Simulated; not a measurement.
Computed with an electronic-structure code, DFT PBE, scalar-relativistic, plane waves, PAW. Settings: cutoff 420 eV, Γ-centred meshes spaced at most about 0.3 Å⁻¹, and about 0.25 Å⁻¹ or finer for metals (2π included), Gaussian smearing. Spin is collinear.

Each guess is relaxed in cell and atoms at zero pressure, on a coarse mesh first where it starts far from rest and then on a converged one. The steps can't lower the symmetry of the start, but it can rise. Energies are static (0 K, no zero-point motion).

This guess for GaFe3 (collinear spin from parallel moments) isn't its lowest structure:

```xyz
4
Lattice="4.0059 0.0000 0.0000 -2.0030 3.4693 0.0000 0.0000 0.0000 4.1993" Properties=species:S:1:pos:R:3 pbc="T T T"
Ga    0.0000    0.0000    2.0996
Fe    2.0030    0.0000    0.0000
Fe   -1.0015    1.7346    0.0000
Fe    1.0015    1.7346    0.0000
```

Task: What does it relax into?

Result: P6/mmm at 14.6 Å³/atom → P6/mmm at 12.8 Å³/atom. Conventional cell: a = 4.879 Å, c = 2.486 Å. Ga is surrounded by 2 Ga at 2.49 Å and 12 Fe at 2.74 Å; Fe has 6 Fe at 2.44–2.49 Å and 4 Ga at 2.74 Å.

```
Ga Fe
1.0
     4.87856    0.00000    0.00000
    -2.43928    4.22495    0.00000
     0.00000    0.00000    2.48600
Ga Fe
1 3
Direct
  0.00000 0.00000 0.50000
  0.50000 0.00000 0.00000
  0.00000 0.50000 0.00000
  0.50000 0.50000 0.00000
```

Task: How far does this end lie above the lowest form of GaFe3 relaxed in the same way, and what is that form?

Result: It lies 266 meV/atom above the lowest of the 4 forms computed, a structure that the Crystallography Open Database (COD) lists, of the Cu3Au (L1_2) type. Space group Pm-3m (No. 221), cubic, a = 3.656 Å. Around Ga lie 12 Fe at 2.58 Å; around Fe lie 4 Ga at 2.58 Å and 8 Fe at 2.58 Å. That form has 12.2 Å³/atom and no gap on its mesh, nor has the guess's end. Counting all near atoms (those within 1.25 times the shortest distance at each site; a plus sign parts nearer from farther groups), the guess's end has Ga 2+12, Fe 6+4 and the lowest form has Ga 12, Fe 12.

The magnetic state reached may not be the lowest. Some structure types and database cells were kept out of the candidates from the start, so a known form may be missing.
